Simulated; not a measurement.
Zn2InGaO5: 113In nuclear quadrupole resonance

Cell: a Materials Project structure (computed, not necessarily an observed phase).

```cif
data_Zn2InGaO5
_symmetry_space_group_name_H-M 'P6_3/mmc'
_symmetry_Int_Tables_number 194
_cell_length_a 3.3461
_cell_length_b 3.3461
_cell_length_c 22.7455
_cell_angle_alpha 90.000
_cell_angle_beta 90.000
_cell_angle_gamma 120.000
loop_
_atom_site_label
_atom_site_type_symbol
_atom_site_symmetry_multiplicity
_atom_site_Wyckoff_symbol
_atom_site_fract_x
_atom_site_fract_y
_atom_site_fract_z
Zn Zn 4 f 0.3333 0.6667 0.6354
In In 2 a 0.0000 0.0000 0.5000
Ga Ga 2 b 0.0000 0.0000 0.7500
O9 O 4 f 0.3333 0.6667 0.5481
O10 O 4 e 0.0000 0.0000 0.6622
O11 O 2 d 0.3333 0.6667 0.7500
```

One atom of each set is listed.

Computed with an electronic-structure code: DFT, PBE, plane waves and PAW (field gradients read without the response of the frozen cores, which leaves them typically 4 to 6 % off), scalar-relativistic, 420 eV cutoff, Γ-centred 7×7×1 k-points, Fermi–Dirac smearing 0.02 eV.

113In: I = 9/2, Q = 761.0 mb (year-2017 value). Static lattice, zero field.

Task: The simulated lines lie at 5.02, 10.0, 15.0, 20.1 MHz. What are |C_Q|, η and |V_zz| at In?

Result: For I = 9/2 and η = 0 the lines are |C_Q|/24 times 1, 2, 3 and 4; η shifts the lowest up most. Here |C_Q| = 120 MHz, η = 0.00 and |V_zz| = 6.54 × 10²¹ V/m². The calculation gives V_zz positive; the lines don't show the sign. The site has 6 O at 2.22 Å.

An axis of threefold or higher order runs through In, so V_zz lies along it and η is zero.

Without spin–orbit coupling (the program notes it for In) the gradients can shift by some per cent, and by up to a factor of two, as the program warns.

The run took 13 s of wall time (13 s of CPU time) and 0.62 GiB at its peak, on 1 thread of Intel Xeon 6975P-C (Granite Rapids) (x86_64; 16 cores open to the job, memory cap 3.0 GiB, no GPU), a shared host with a load of 0.8 a core.
